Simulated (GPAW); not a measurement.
Crystal: ZnS (Wurtzite-2H).

```
Zn S
1.0
     3.81100    0.00000    0.00000
    -1.90550    3.30042    0.00000
     0.00000    0.00000    6.23400
Zn S
2 2
Direct
  0.66667 0.33333 0.50000
  0.33333 0.66667 0.00000
  0.66667 0.33333 0.88500
  0.33333 0.66667 0.38500
```

- Program: GPAW 26.7.0
- Task: relaxation of cell and atoms
- Functional: SCAN
- Dispersion: D3(BJ)
- Potentials or basis: GPAW PAW data sets (gpaw-data 1.2.1)
- Cutoff: 600 eV
- Basis: pw
- k mesh: 6 × 6 × 3
- Occupations: fermi-dirac, width 0.05 eV
- Spin: no spin polarisation

At the start: pressure -1.5 GPa; volume 19.60 Å³/atom.

Question: Where does the relaxation end?

Answer: Over 11 steps the energy falls by 7.6 meV/atom and the volume is 19.18 Å³/atom (-2.2 %); space group P6_3mc (No. 186, to 0.05 Å).

Step by step:
```csv
step,energy change (eV),largest force (eV/Å),pressure (GPa),volume (Å³)
1,0.0000,0.3195,-1.54,78.41
2,-0.0073,0.2797,-1.43,78.25
3,-0.0262,0.1280,-0.29,77.03
4,-0.0285,0.0065,-0.56,77.28
5,-0.0289,0.0102,-0.48,77.19
6,-0.0300,0.0144,0.07,76.68
7,-0.0301,0.0095,0.14,76.61
8,-0.0302,0.0202,0.15,76.61
9,-0.0302,0.0265,0.13,76.62
10,-0.0303,0.0332,0.07,76.67
11,-0.0304,0.0196,0.02,76.70
```

Final structure:
```xyz
4
Lattice="3.7779 0.0000 0.0000 -1.8890 3.2718 0.0000 0.0000 0.0000 6.2055" Properties=species:S:1:pos:R:3 pbc="T T T"
Zn    1.8890    1.0906    3.1383
Zn    0.0000    2.1812    0.0356
S     1.8890    1.0906    5.4604
S     0.0000    2.1812    2.3577
```

Caveat: the real-space grid changes only in steps as the cell moves; the PAW data sets were made with another functional, which shifts forces and pressure a little.

Timing: the SCAN+D3(BJ) cell relaxation behind this (4 atoms in its input) took 22 min of wall time on one thread of Arm Neoverse V1. The host was shared with other jobs.
